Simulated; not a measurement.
## H2SeO4: do the settings matter for the field gradients?

Cell: an entry of the Crystallography Open Database (COD) whose atoms were relaxed with PBE, the cell held.

```xyz
28
Lattice="4.6233 0.0000 0.0000 0.0000 8.1807 0.0000 0.0000 0.0000 8.5416" Properties=species:S:1:pos:R:3 pbc="T T T"
H     0.8675    2.2349    2.5014
H     3.1791    1.8555    6.0402
H     1.4442    5.9458    6.7722
H     3.7558    6.3252    1.7694
H     3.4161    4.4259    4.1869
H     1.1045    7.8452    4.3547
H     3.5188    3.7548   -0.0839
H     1.2072    0.3355    8.6255
Se    0.8586    4.4057    3.2205
Se    3.1703    7.8653    5.3211
Se    1.4530    3.7750    7.4913
Se    3.7647    0.3154    1.0503
O     1.5794    2.9094    2.7779
O     3.8910    1.1810    5.7637
O     0.7323    5.2713    7.0487
O     3.0439    6.9997    1.4929
O     4.2927    3.9201    4.3730
O     1.9810    0.1703    4.1686
O     2.6423    4.2606    0.1022
O     0.3306    8.0104    8.4394
O     2.0845    5.2132    3.9349
O     4.3962    7.0579    4.6067
O     0.2271    2.9675    8.2057
O     2.5388    1.1228    0.3359
O     0.1615    5.1280    1.9370
O     2.4732    7.1430    6.6046
O     2.1501    3.0527    6.2078
O     4.4618    1.0377    2.3338
```

Sites (sets of like atoms) are named by element and the number of their first atom in this list.

Reference run. Method: Kohn–Sham DFT, PBE, plane waves and PAW, scalar-relativistic, 420 eV cutoff, Γ-centred 5×3×3 k-points, Fermi–Dirac smearing 0.02 eV.

**Question.** The input is changed as follows: `basis.ecutwfc`: not typed → 250 eV; `scf.convergence.dr2_threshold`: not typed → 0.0001; `scf.algorithm`: not typed → direct_min. What happens to V_zz (10²¹ V/m²) and η?

**Answer.** 

```tsv
site	atom	V_zz reference	η reference	V_zz changed	η changed
H1	1	2.50	0.17	2.19	0.19
H5	5	2.23	0.17	1.92	0.17
Se	9	-7.59	0.62	-7.72	0.62
O13	13	16.07	0.90	14.70	0.89
O17	17	16.09	0.84	14.66	0.84
O21	21	18.68	0.15	17.25	0.14
O25	25	18.61	0.14	17.15	0.14
```

The largest change of V_zz is on O25, from 18.61 to 17.15. In per cent, |V_zz| changes by -14 to -12 on H, +2 on Se, -9 to -8 on O (all sites that start above 0.5). At these positions, which the reference run relaxed to, the changed run has forces up to 0.7 eV/Å, so its atoms aren't at their own equilibrium. New warnings: cutoff below recommended, force scf threshold loose. In the changed run the cutoff of 250 eV lies below the one recommended for these PAW files and the SCF threshold is loose, so its values aren't converged ones.

Time and hardware: of two timed runs behind this (inputs of 28 atoms), the shorter took 25 s of wall time and the longer 86 s, on 4 threads of Arm Neoverse V2. Launch command: `dft run input.yaml --threads 4 --pin off --max-ram 8192MiB --backend cpu --events-out ev --progress --plain --runs-dir out`. The hosts were shared with other jobs. The program was a development build.
